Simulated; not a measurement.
CuRhO$_{2}$, DFT, PBEsol, all-electron LAPW, scalar-relativistic, run on 1 thread of Intel(R) Xeon(R) Platinum 8488C (Sapphire Rapids) on a shared host.

The geometry is COD entry 1008162, unchecked; take it as a test cell. The listed cell was then made from it by scaling, straining or moving an atom.

Command: `dft run input.yaml --threads 1 --pin off --max-ram 4096MiB --backend cpu --events-out ev --progress --plain --runs-dir out`

```yaml
crystal:
  lattice:
    - [1.568250416, 0.9054297998, 5.72167]
    - [-1.568250416, 0.9054297998, 5.72167]
    - [0.0, -1.8108595996, 5.72167]
  atoms:
    - { symbol: Cu, position: [0.0, 0.0, 0.0] }
    - { symbol: Rh, position: [0.5, 0.5, 0.5] }
    - { symbol: O, position: [0.111, 0.111, 0.111] }
    - { symbol: O, position: [0.889, 0.889, 0.889] }
kpoints:
  mp_grid: { grid: [14, 14, 14] }
  band_path:
    path:
      - [0.0, 0.0, 0.0]
      - [0.5, 0.5, 0.5]
      - [0.816638861, 0.183361139, 0.5]
      - [0.5, -0.183361139, 0.183361139]
      - [0.5, 0.0, 0.0]
      - [0.0, 0.0, 0.0]
      - [0.3416805695, -0.3416805695, 0.0]
      - [0.6583194305, 0.0, 0.3416805695]
      - [0.5, 0.0, 0.5]
    npoints: 5
scf:
  occupations: { method: fermi_dirac, width: 0.05 }
hamiltonian:
  xc: pbesol
  pseudopotentials: { kind: all_electron, lapw: { basis_error: 0.001 } }
output:
  forces: true
  stress: true
  eigenvalues: true
```

(1) How large is the problem that the program sets up?

(2) Estimate the wall time and the peak memory.

## Answers

(1) 288 irreducible k-points, 1113 plane waves at Γ, 42 bands.

(2) 3.6 min of wall time for 12 SCF iterations, with a peak of 2.5 GiB. Times on shared machines scatter by tens of per cent.
